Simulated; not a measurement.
Input deck for the program, then the block of the output on the nuclei.

The cell is a Materials Project structure (computed, not necessarily an observed phase).

```yaml
crystal:
  lattice:
    - [3.634684, 0.0, 0.0]
    - [0.0, 11.419331, 0.0]
    - [0.0, 0.0, 6.324899]
  atoms:
    - { symbol: V, position: [0.0, 0.148877, 0.916019] }
    - { symbol: V, position: [0.5, 0.351123, 0.083981] }
    - { symbol: V, position: [0.5, 0.648877, 0.083981] }
    - { symbol: V, position: [0.0, 0.851123, 0.916019] }
    - { symbol: O, position: [0.0, 0.0, 0.015119] }
    - { symbol: O, position: [0.0, 0.139837, 0.663058] }
    - { symbol: O, position: [0.5, 0.1816, 0.991355] }
    - { symbol: O, position: [0.0, 0.3184, 0.008645] }
    - { symbol: O, position: [0.5, 0.360163, 0.336942] }
    - { symbol: O, position: [0.5, 0.5, 0.984881] }
    - { symbol: O, position: [0.5, 0.639837, 0.336942] }
    - { symbol: O, position: [0.0, 0.6816, 0.008645] }
    - { symbol: O, position: [0.5, 0.8184, 0.991355] }
    - { symbol: O, position: [0.0, 0.860163, 0.663058] }
kpoints:
  mp_grid: { grid: [6, 2, 4] }
scf:
  occupations: { method: fermi_dirac, width: 0.02 }
hamiltonian:
  xc: pbe
  pseudopotentials: { kind: paw, frozen_core: stored }
output:
  forces: true
  stress: true
  populations: true
  efg: { quadrupole_moments_barn: { V: -0.052, O: -0.02558 } }
```

```sh
dft run input.yaml --threads 1 --pin off --max-ram 3072MiB --backend cpu --events-out ev --progress --plain --runs-dir out
```

Of the output, the block on the nuclei alone is shown; the set-up, the SCF iterations, energies, forces and stress are cut. One atom of each set with nearly equal values is shown.

```
--- PAW observables at the nuclei: V_zz in 10²¹ V/m², potentials from the cell's mean, atoms counted from 1 ---
  atom   1  V  V_zz =    -1.311333   η = 0.8155   by run symmetry: allowed   C_q = +1.6488 MHz
            electrostatic potential = -2681.071954 V   contact ρ = none
  atom   5  O  V_zz =    -5.180132   η = 0.1154   by run symmetry: allowed   C_q = +3.2040 MHz
            electrostatic potential = -616.016264 V   contact ρ = none
  atom   6  O  V_zz =    +1.446576   η = 0.9668   by run symmetry: allowed   C_q = -0.8947 MHz
            electrostatic potential = -616.102196 V   contact ρ = none
  atom   7  O  V_zz =    -4.981908   η = 0.7050   by run symmetry: allowed   C_q = +3.0814 MHz
            electrostatic potential = -615.915641 V   contact ρ = none
```

The run took 28 s of wall time (27 s of CPU time) and 0.68 GiB at its peak, on 1 thread of Intel Xeon 6975P-C (Granite Rapids) (x86_64; 16 cores open to the job, memory cap 3.0 GiB, no GPU), a shared host with a load of 0.9 a core.

At this cell the principal stresses reach 6 GPa in size with PBE, which can matter for small gradients. The largest force is 1.4 eV/Å, so the atoms aren't at the calculated equilibrium and relaxing them would move these values.
